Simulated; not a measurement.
Li3Sb (started from an entry of an open crystallographic database) at its r2SCAN geometry, run in a plane-wave code at 4 levels of theory. Calculated for a static, non-magnetic cell.

The LDA input:
```yaml
crystal:
  lattice:
    - [0.0, 3.2714634315, 3.2714634315]
    - [3.2714634315, 0.0, 3.2714634315]
    - [3.2714634315, 3.2714634315, 0.0]
  atoms:
    - { symbol: Li, position: [0.25, 0.25, 0.25] }
    - { symbol: Li, position: [0.75, 0.75, 0.75] }
    - { symbol: Li, position: [0.5, 0.5, 0.5] }
    - { symbol: Sb, position: [0.0, 0.0, 0.0] }
kpoints:
  mp_grid: { grid: [8, 8, 8] }
  band_path:
    path:
      - [0.0, 0.0, 0.0]
      - [0.5, 0.0, 0.5]
      - [0.625, 0.25, 0.625]
      - [0.375, 0.375, 0.75]
      - [0.5, 0.5, 0.5]
      - [0.5, 0.25, 0.75]
      - [-0.072917, 0.0, 0.072917]
      - [0.0, 0.5, 0.5]
    npoints: 1
hamiltonian:
  xc: lda
scf:
  occupations: { method: fixed }
  n_extra_bands: 5
output:
  forces: true
  stress: true
  eigenvalues: true
  write_density: true
  write_potential: true
  elf: true
  volumetric_format: npy
```

Main results, then, where recorded, the levels near the gap in eV from the Fermi energy (columns number the bands from 0), one row a point of the path (Γ, X, U, K, L, W, K–Γ (0.81), X):
```
Crystal: 4 atoms, lattice volume = 70.025 Å³
Symmetry: 48 space group operations
Space group: Fm-3m (ITA 225)
```
```
Basis set: ecut = 420 eV, 1363 PW (Γ)
Bands: 17, of which v1, the nominal top of the filled ones, is band 12 counted from 1 (11 counted from 0)
k-points: 29 of 512
Free energy (F): -6943.512458 eV
Fermi energy:    5.347160 eV
--- Stress (GPa, compression-positive) ---
       -2.410960       0.000000       0.000000
        0.000000      -2.410960       0.000000
        0.000000       0.000000      -2.410960
  P = ⅓ Tr σ = -2.4110 GPa (-24.110 kbar)
```
```tsv
band_8	band_9	band_10	band_11	band_12	band_13	band_14
-9.350	0.000	0.000	0.000	2.254	2.979	2.979
-8.441	-3.311	-2.156	-2.156	0.739	3.099	6.936
-8.460	-3.043	-2.918	-1.778	1.530	4.392	5.243
-8.460	-3.043	-2.918	-1.778	1.530	4.392	5.243
-8.698	-3.780	-0.645	-0.645	2.221	2.221	2.319
-8.435	-2.823	-2.823	-2.480	2.829	3.425	5.066
-9.278	-0.815	-0.412	0.009	2.547	3.119	3.390
-8.441	-3.311	-2.156	-2.156	0.739	3.099	6.936
```

With LDA the valence top lies at K–Γ (0.81 of the way from K) and the conduction bottom at X, 0.73 eV higher; the smallest vertical gap, at Γ, is 2.25 eV.

PBE+SOC. Against the first input these blocks differ (the band path and keys that only write files left aside):
```yaml
hamiltonian:
  xc: pbe
scf:
  occupations: { method: fermi_dirac, width: 0.02 }
  n_extra_bands: 10
magnetization:
  noncollinear: true
  spin_orbit: true
```

```
Basis set: ecut = 420 eV, 1363 PW (Γ)
Bands: 34, of which v1, the nominal top of the filled ones, is band 24 counted from 1 (23 counted from 0)
k-points: 29 of 512
Free energy (F): -7103.529709 eV
Fermi energy:    6.032843 eV
--- Stress (GPa, compression-positive) ---
        0.102184       0.000000       0.000000
        0.000000       0.102184       0.000000
        0.000000       0.000000       0.102184
  P = ⅓ Tr σ = 0.1022 GPa (1.022 kbar)
```
```tsv
band_16	band_17	band_18	band_19	band_20	band_21	band_22	band_23	band_24	band_25	band_26	band_27	band_28	band_29
-9.753	-9.753	-0.890	-0.890	-0.255	-0.255	-0.255	-0.255	1.858	1.858	2.524	2.524	2.524	2.524
-8.799	-8.799	-3.838	-3.838	-2.726	-2.726	-2.498	-2.498	0.263	0.263	2.577	2.577	6.358	6.358
-8.819	-8.819	-3.616	-3.616	-3.352	-3.352	-2.225	-2.225	1.064	1.064	3.906	3.906	4.784	4.784
-8.819	-8.819	-3.616	-3.616	-3.352	-3.352	-2.225	-2.225	1.064	1.064	3.906	3.906	4.784	4.784
-9.068	-9.068	-4.296	-4.296	-1.291	-1.291	-0.926	-0.926	1.766	1.766	1.784	1.784	1.894	1.894
-8.791	-8.791	-3.470	-3.470	-3.204	-3.204	-2.918	-2.918	2.424	2.424	2.932	2.932	4.582	4.582
-9.679	-9.679	-1.406	-1.406	-0.851	-0.851	-0.369	-0.369	2.141	2.141	2.671	2.671	2.934	2.934
-8.799	-8.799	-3.838	-3.838	-2.726	-2.726	-2.498	-2.498	0.263	0.263	2.577	2.577	6.358	6.358
```

PBE+SOC gives an indirect gap of 0.52 eV, from Γ to X; the least direct gap is 2.11 eV at Γ. At this geometry PBE+SOC finds +0.10 GPa, compression counted positive: its own equilibrium volume is larger.

**Question.** Another run on the same cell gave
```
Basis set: ecut = 500 eV, 1807 PW (Γ)
Bands: 17, of which v1, the nominal top of the filled ones, is band 12 counted from 1 (11 counted from 0)
k-points: 29 of 512
Free energy (F): -7117.453927 eV
Fermi energy:    5.459303 eV
--- Stress (GPa, compression-positive) ---
        0.022544       0.000000       0.000000
        0.000000       0.022544       0.000000
        0.000000       0.000000       0.022544
  P = ⅓ Tr σ = 0.0225 GPa (0.225 kbar)
```
```tsv
band_8	band_9	band_10	band_11	band_12	band_13	band_14
-9.674	0.000	0.000	0.000	3.011	3.416	3.416
-8.623	-3.467	-2.199	-2.199	1.107	3.435	7.839
-8.645	-3.176	-3.012	-1.807	1.940	4.868	5.849
-8.645	-3.176	-3.012	-1.807	1.940	4.868	5.849
-8.920	-3.948	-0.667	-0.667	2.668	2.668	2.915
-8.615	-2.934	-2.934	-2.530	3.458	3.807	5.584
-9.593	-0.795	-0.407	0.005	3.210	3.564	3.832
-8.623	-3.467	-2.199	-2.199	1.107	3.435	7.839
```
Which level of theory and mesh gave it?

**Answer.** It is r2SCAN, on 8×8×8; the blocks that differ from the first input, but for the band path:
```yaml
hamiltonian:
  xc: r2scan
```
The r2SCAN gap is indirect, 1.10 eV (K–Γ (0.81 of the way from K) to X), below the direct gap of 3.01 eV at Γ. The mean stress is close to zero (0.02 GPa).

**Question.** In the first input these blocks are replaced (the band path and keys that only write files left aside):
```yaml
kpoints:
  mp_grid: { grid: [6, 6, 6] }
hamiltonian:
  xc: r2scanh
```
What comes out?

**Answer.**
```
Basis set: ecut = 500 eV, 1807 PW (Γ)
Bands: 17, of which v1, the nominal top of the filled ones, is band 12 counted from 1 (11 counted from 0)
k-points: 16 of 216
hybrid outer 1: dexx = +8.587e-5 eV, tail = 3.23e-7 eV
hybrid outer 2: dexx = +3.918e-9 eV, tail = 1.41e-9 eV, Δε = 6.25e-4 eV
Free energy (F): -7117.461423 eV
Fermi energy:    5.229681 eV
--- Stress (GPa, compression-positive) ---
       -0.139318       0.000000       0.000000
        0.000000      -0.139318       0.000000
        0.000000       0.000000      -0.139318
  P = ⅓ Tr σ = -0.1393 GPa (-1.393 kbar)
```
```tsv
band_8	band_9	band_10	band_11	band_12	band_13	band_14
-10.072	0.000	0.000	0.000	3.423	3.840	3.840
-8.963	-3.646	-2.300	-2.300	1.481	3.863	8.362
-8.986	-3.338	-3.158	-1.887	2.339	5.335	6.348
-8.986	-3.338	-3.158	-1.887	2.339	5.335	6.348
-9.276	-4.152	-0.694	-0.694	3.082	3.082	3.333
-8.954	-3.080	-3.080	-2.644	3.909	4.257	6.066
-9.987	-0.829	-0.422	0.008	3.627	3.991	4.270
-8.963	-3.646	-2.300	-2.300	1.481	3.863	8.362
```
With r2SCANh the valence top lies at K–Γ (0.81 of the way from K) and the conduction bottom at X, 1.47 eV higher; the smallest vertical gap, at Γ, is 3.42 eV. The mean stress, -0.1 GPa, is small, and the program warns that its thresholds are loose for a hybrid's stress.

The hybrids run on coarser meshes, which limits their stresses and small splittings of levels.

Totals of different functionals, or with and without spin-orbit coupling, can't be compared.

Only the levels marked +SOC include spin-orbit coupling.

Cost: 7 timed runs behind this (inputs of 4 atoms) took 1.4 s to 2.2 min of wall time each (median 3.4 s), on 2 threads of Arm Neoverse V2. Of these: LDA single point, 1.4 s; PBE band structure, 2 s; PBE relaxation, 2.1 s; r2SCAN single point, 3.4 s; r2SCAN relaxation, 4.6 s; r2SCANh single point, 2.2 min. Launch command: `dft run input.yaml --threads 2 --pin off --max-ram 2211MiB --backend cpu --events-out ev --progress --plain --runs-dir out`. This isn't a like-for-like benchmark. The hosts were shared, and the program was a development build.
